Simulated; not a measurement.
## Work and stress of cleavage in AlGaAs2

These are results of an electronic-structure code, DFT r2SCAN, scalar-relativistic, plane waves, PAW, not measurements. Cutoff 500 eV, Γ-centred 7×4×3 k-points, Gaussian smearing of 0.05 eV. No spin polarisation. Energies are free energies at this smearing, counted from the undisturbed cell; pressure is positive in compression.

Reference structure (as given, not relaxed at this level; it stands at 0.1 GPa, and it needn't be the usual structure):

```xyz
12
Lattice="2.0057 -3.4739 0.0000 2.0057 -1.1580 -6.5459 10.0283 3.4739 0.0000" Properties=species:S:1:pos:R:3 pbc="T T T"
Al    2.9669   -0.3618   -0.0047
Al    6.9782   -0.3618   -0.0047
Al   10.9895   -0.3618   -0.0047
Ga    2.9669   -2.6777   -3.2704
Ga    4.9725    0.7962   -3.2704
Ga    8.9839    0.7962   -3.2704
As   10.9895    1.9541   -4.0942
As    4.9725   -1.5198   -4.0942
As    8.9839   -1.5198   -4.0942
As    2.9669   -2.6777   -0.8130
As    4.9725    0.7962   -0.8130
As    8.9839    0.7962   -0.8130
```

The cut lies on the cell's a–b face, a (0 1 -1) plane (indices in the standard cell, whose axes needn't be the Cartesian ones shown) of area 26.67 Å², between layers 1.28 Å apart. Vector c is lengthened by d along the normal with the atoms' Cartesian places fixed: one unrelaxed cut a cell. The traction is positive where the two halves pull on each other.

```csv
d (Å),energy (J/m²),traction (GPa)
-0.30,0.37,-27.3
-0.15,0.09,-11.9
0.00,0.00,0.0
0.25,0.18,13.2
0.50,0.61,20.1
0.75,1.14,21.9
1.00,1.68,20.0
1.50,2.48,12.8
2.00,2.94,6.2
3.00,3.26,1.3
4.50,3.34,0.2
6.00,3.35,0.0
```

Question: What are the work of separation and the cleavage stress, and do they fit the universal binding curve?

Answer: The energy levels off near W ≈ 3.35 J/m² (the traction is down to 0.0 GPa), the energy of the two unrelaxed faces, 1.67 J/m² each on average. The largest sampled traction is 21.9 GPa at d = 0.75 Å, and a parabola through it and its two neighbours peaks at σ_max ≈ 21.9 GPa, d ≈ 0.75 Å. The curve E = W[1 − (1 + d/ℓ)exp(−d/ℓ)] peaks in traction at d = ℓ with σ_max = W/(eℓ); with 1 J/m² per Å = 10 GPa this W and σ_max give ℓ = 0.56 Å. A parabola through that curve at the same three d peaks at 0.53 Å, against 0.75 Å here, so the traction peaks further out than on that curve. The cut parts unlike faces (As and Ga); in an ionic crystal that makes them polar, and the energy then depends on the thickness of the slab. The opened faces are metallic here, and spin polarisation, left out, could lower W. Real crystals break at far lower stress, because cracks concentrate it, and on the plane of lowest W, which needn't be this one.

The cut is rigid; relaxing the faces lowers these energies and usually the stresses.

The gap closes along the scan, which can put kinks into the curve.

Time and hardware: 12 of the runs behind this (r2SCAN single point; inputs of 12 atoms) took 46 s to 2.3 min of wall time each (median 71 s), on 2 threads of Intel Xeon at 2.7 GHz or virtual AMD Turin (Zen 5). Launch command: `dft run input.yaml --threads 2 --pin off --max-ram 5120MiB --backend cpu --events-out ev --progress --plain --runs-dir out`. The hosts were shared, and the program was a development build.
